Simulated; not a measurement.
# MoS2: relaxation of the atoms with PBE

Aim: the relaxation of the atoms of MoS2 with PBE.

Everything below comes from runs of the program. Logs are shortened: lines on timing, memory, paths and dates and some standing lists are left out, and cuts for length are marked.

## 1. The slab as given

The cell holds a slab with vacuum, 12 atoms: a = 3.184 Å, b = 3.184 Å, c = 34.479 Å, α = 90.00°, β = 90.00°, γ = 120.00°.

## 2. Relaxation of the atoms, PBE

File input.yaml:

```yaml
crystal:
  lattice:
    - [3.1837189491, 0.0, 0.0]
    - [-1.5918594745, 2.7571814884, 0.0]
    - [0.0, 0.0, 34.47923848]
  atoms:
    - { symbol: Mo, position: [0.3333333333, 0.6666666667, 0.09355563] }
    - { symbol: Mo, position: [0.3333333333, 0.6666666667, 0.72090303] }
    - { symbol: Mo, position: [0.6666666667, 0.3333333333, 0.27909697] }
    - { symbol: Mo, position: [0.6666666667, 0.3333333333, 0.90644437] }
    - { symbol: S, position: [0.6666666667, 0.3333333333, 0.0485463] }
    - { symbol: S, position: [0.6666666667, 0.3333333333, 0.67591175] }
    - { symbol: S, position: [0.3333333333, 0.6666666667, 0.23408966] }
    - { symbol: S, position: [0.3333333333, 0.6666666667, 0.86143131] }
    - { symbol: S, position: [0.6666666667, 0.3333333333, 0.13856869] }
    - { symbol: S, position: [0.6666666667, 0.3333333333, 0.76591034] }
    - { symbol: S, position: [0.3333333333, 0.6666666667, 0.32408825] }
    - { symbol: S, position: [0.3333333333, 0.6666666667, 0.9514537] }
hamiltonian:
  xc: pbe
  pseudopotentials: { kind: paw }
kpoints:
  mp_grid: { grid: [7, 7, 1] }
scf:
  occupations: { method: fermi_dirac, width: 0.05 }
output:
  forces: true
  stress: true
  eigenvalues: true
relax:
  f_tol: 0.01
  max_steps: 40
```

Potentials or basis: built-in PAW.

On the command line:

```console
dft run input.yaml --threads 4 --pin off --max-ram 11264MiB --backend cpu --events-out ev --progress --plain --runs-dir out
```

Output:

```text
Warning: output.stress: scf.convergence.dr2_threshold = 1e-7 eV (the SCF's general default) is looser than the 1.2e-9 eV advised for a printed stress (1e-10 eV for each atom of the cell: 12). What an SCF threshold leaves in a stress goes as its square root, and in the free energy as the threshold itself, and one threshold admits the most on a small cell: of the crystals measured, under no hybrid functional and no lock of the moments, on runs that ended without the residual-converged pass, on stresses that held no estimate of that error, the worst erred by over 100 MPa in a component at 1e-7 eV an atom and by under 5 at 1e-10. Every solve of this run answers to scf.convergence.dr2_threshold, and the tensor of one is reported: a single SCF on the reported geometry and on this run's grids (its basis.xc_grid and basis.ecutrho_ratio typed), with scf.convergence.dr2_threshold at 1.2e-9 eV or tighter, prints it and tightens no other solve. Else set scf.convergence.dr2_threshold to 1.2e-9 eV or tighter. The threshold is an SCF's pass mark: one that does not reach it within its budget of iterations ends unconverged, or closes short of it on a stop that the run arms, and scf.convergence.dr2_threshold's page says what that costs each kind of run
Warning: RAYON_NUM_THREADS=4 ignored (pool sized by the plan → 4); use --threads N
Engine: dft, aarch64-unknown-linux-gnu
Pseudopotentials: kind: paw
Pseudopotential: Mo, paw, valence charge 14, recommended cutoff 420 eV (normal), Mo.paw
Pseudopotential: S, paw, valence charge 6, recommended cutoff 420 eV (normal), S.paw
Functional definition: PBE
  parameter kappa = 0.804
  parameter beta = 0.06672455060314922
  exchange = pbe_x(kappa = kappa, mu = beta*pi^2/3)
  correlation = pbe_c(beta = beta)
Crystal: 12 atoms, lattice volume = 302.662 Å³
Basis set: ecut = 420 eV, 5935 PW (Γ), exchange–correlation on 48×48×480 points (8 copies of the dense FFT grid, shifted against one another)
Bands: 64, of which v1, the nominal top of the filled ones, is band 52 counted from 1 (51 counted from 0)
Symmetry: 12 space group operations
Space group: P-3m1 (ITA 164), of the structure as read, at distance tolerance 6.7e-5 Å
k-points: 8 of 49
Non-local potential: Mo, projectors of the file, l = 0: 3, l = 1: 2, l = 2: 2, l = 3: 1
Non-local potential: S, projectors of the file, l = 0: 2, l = 1: 2, l = 2: 2
PAW form: soft (Blöchl's): semilocal exchange-correlation on the pseudo side does not see the compensation charge
[... 167 lines left out ...]
  atom  12  S     -0.00000000    -0.00000000    -0.00110730
  max |Σ_I F_I| component: 2.31e-18 eV/Å
--- Stress (GPa, compression-positive) ---
        0.079024       0.000000      -0.000000
        0.000000       0.079024       0.000000
       -0.000000       0.000000       0.013572
  P = ⅓ Tr σ = 0.0572 GPa (0.572 kbar)
--- Band table (eV; the first three rows and the last of 8) ---
  k-point 0: bands = ["-55.3595", "-55.3595", "-55.3586", "-55.3586", "-29.4942", "-29.4942", "-29.4933", "-29.4933", "-29.2894", "-29.2894", "-29.2894", "-29.2894", "-29.2886", "-29.2886", "-29.2886", "-29.2886", "-8.5768", "-8.5694", "-8.5623", "-8.5562", "-7.2812", "-7.2681", "-7.2553", "-7.2439", "-0.1653", "-0.1129", "-0.0556", "-0.0032", "2.9067", "2.9067", "2.9071", "2.9071", "2.9079", "2.9079", "2.9079", "2.9079", "3.4803", "3.6391", "3.8292", "4.0106", "4.0106", "4.0118", "4.0118", "4.0128", "4.0128", "4.0131", "4.0131", "4.0151", "5.3530", "5.4773", "5.6052", "5.7078", "8.2688", "8.2688", "8.2698", "8.2698", "8.2709", "8.2709", "8.2711", "8.2711", "8.5111", "8.5111", "8.5154", "8.5154"]
  k-point 1: bands = ["-55.3525", "-55.3525", "-55.3516", "-55.3516", "-29.4803", "-29.4803", "-29.4793", "-29.4793", "-29.3606", "-29.3606", "-29.3597", "-29.3597", "-29.3056", "-29.3056", "-29.3048", "-29.3048", "-8.2841", "-8.2769", "-8.2700", "-8.2640", "-7.1591", "-7.1473", "-7.1357", "-7.1255", "0.1540", "0.2049", "0.2607", "0.3120", "2.3152", "2.3168", "2.3185", "2.3197", "2.6942", "2.7619", "2.8303", "2.8861", "3.2094", "3.2102", "3.2111", "3.2113", "3.5856", "3.5871", "3.5883", "3.5889", "4.3294", "4.3987", "4.4909", "4.5892", "5.2278", "5.3010", "5.3706", "5.4226", "7.8273", "7.8760", "7.9372", "8.0045", "8.0361", "8.0857", "8.1049", "8.1172", "8.2084", "8.2141", "8.2196", "8.2241"]
  k-point 2: bands = ["-55.3368", "-55.3368", "-55.3359", "-55.3359", "-29.5176", "-29.5176", "-29.5167", "-29.5167", "-29.4488", "-29.4487", "-29.4478", "-29.4478", "-29.3419", "-29.3419", "-29.3410", "-29.3410", "-7.5470", "-7.5407", "-7.5348", "-7.5297", "-6.8548", "-6.8463", "-6.8382", "-6.8312", "0.4430", "0.4692", "0.4967", "0.5213", "1.6047", "1.6134", "1.6229", "1.6642", "1.6672", "1.7048", "1.7190", "1.7296", "2.8663", "2.8682", "2.8697", "2.8706", "3.9139", "3.9162", "3.9181", "3.9193", "3.9735", "4.0269", "4.0886", "4.1452", "4.6219", "4.6362", "4.6494", "4.6588", "7.5947", "7.6752", "7.7740", "7.7767", "7.7822", "7.7875", "7.7919", "7.8699", "8.5160", "8.5937", "8.6778", "8.7486"]
  k-point 7: bands = ["-55.3190", "-55.3190", "-55.3182", "-55.3182", "-29.5894", "-29.5894", "-29.5885", "-29.5885", "-29.4859", "-29.4859", "-29.4850", "-29.4850", "-29.4132", "-29.4132", "-29.4123", "-29.4123", "-6.5335", "-6.5312", "-6.5291", "-6.5279", "-6.4089", "-6.4064", "-6.4043", "-6.4031", "0.2782", "0.2829", "0.2873", "0.2909", "0.5754", "0.5833", "0.5908", "0.5970", "1.8182", "1.8237", "1.8293", "1.8342", "2.1367", "2.1513", "2.1675", "2.1834", "2.4408", "2.4679", "2.4926", "2.5120", "3.5686", "3.5809", "3.5935", "3.6052", "5.2661", "5.2724", "5.2786", "5.2838", "7.4121", "7.4223", "7.4327", "7.4411", "8.5319", "8.5817", "8.6372", "8.6959", "8.7187", "8.7564", "8.7806", "8.8006"]
--- Relaxed structure (10 steps of the walk, 10 accepted, 0 SCFs on fresh bases) ---
  F+E_penalty+E_count = -27051.27867910 eV   max|allowed force component| = 1.107e-3 eV/Å
  atoms:
    - { symbol: Mo, position: [0.3333333333333334, 0.6666666666666667, 0.10530797591420675] }
    - { symbol: Mo, position: [0.3333333333333334, 0.6666666666666667, 0.6824505101305948] }
    - { symbol: Mo, position: [0.6666666666666667, 0.33333333333333337, 0.31754948986940545] }
    - { symbol: Mo, position: [0.6666666666666667, 0.33333333333333337, 0.8946920240857936] }
    - { symbol: S, position: [0.6666666666666667, 0.33333333333333337, 0.05997576204551377] }
    - { symbol: S, position: [0.6666666666666667, 0.33333333333333337, 0.637120341229256] }
    - { symbol: S, position: [0.3333333333333334, 0.6666666666666667, 0.27221685096919285] }
    - { symbol: S, position: [0.3333333333333334, 0.6666666666666667, 0.8493598715652146] }
    - { symbol: S, position: [0.6666666666666667, 0.33333333333333337, 0.15064012843478553] }
    - { symbol: S, position: [0.6666666666666667, 0.33333333333333337, 0.7277831490308074] }
    - { symbol: S, position: [0.3333333333333334, 0.6666666666666667, 0.3628796587707441] }
    - { symbol: S, position: [0.3333333333333334, 0.6666666666666667, 0.9400242379544863] }
```

Run time: 34 s. Hardware: 4 threads of Arm Neoverse V1, shared host; peak memory 0.82 GiB.

Results:

```
Free energy               : -27051.2787 eV
Energy gained by relaxing : 5.3 meV/atom
Ionic steps               : 10
Band gap on the k mesh    : 1.68 eV, indirect (least direct gap 2.13 eV)
```

The path:
| step | energy change (eV) | largest force (eV/Å) |
| --- | --- | --- |
| 1 | 0.0000 | 0.2192 |
| 2 | -0.0237 | 0.0799 |
| 3 | -0.0387 | 0.1050 |
| 4 | -0.0500 | 0.0079 |
| 5 | -0.0500 | 0.0079 |
| 6 | -0.0565 | 0.0107 |
| 7 | -0.0605 | 0.0035 |
| 8 | -0.0605 | 0.0035 |
| 9 | -0.0628 | 0.0025 |
| 10 | -0.0638 | 0.0011 |

Final structure:
```xyz
12
Lattice="3.1837 0.0000 0.0000 -1.5919 2.7572 0.0000 0.0000 0.0000 34.4792" Properties=species:S:1:pos:R:3 pbc="T T T"
Mo    0.0000    1.8381    3.6309
Mo    0.0000    1.8381   23.5304
Mo    1.5919    0.9191   10.9489
Mo    1.5919    0.9191   30.8483
S     1.5919    0.9191    2.0679
S     1.5919    0.9191   21.9674
S     0.0000    1.8381    9.3858
S     0.0000    1.8381   29.2853
S     1.5919    0.9191    5.1940
S     1.5919    0.9191   25.0934
S     0.0000    1.8381   12.5118
S     0.0000    1.8381   32.4113
```

Caveat: odd divisions of the mesh miss points on the zone boundary, where band edges often lie, so the gap on the mesh can be too wide; without dispersion, layers of such crystals drift apart on relaxing, which shifts levels and gaps; volumes and pressures include the vacuum; the thresholds are loose for stress.
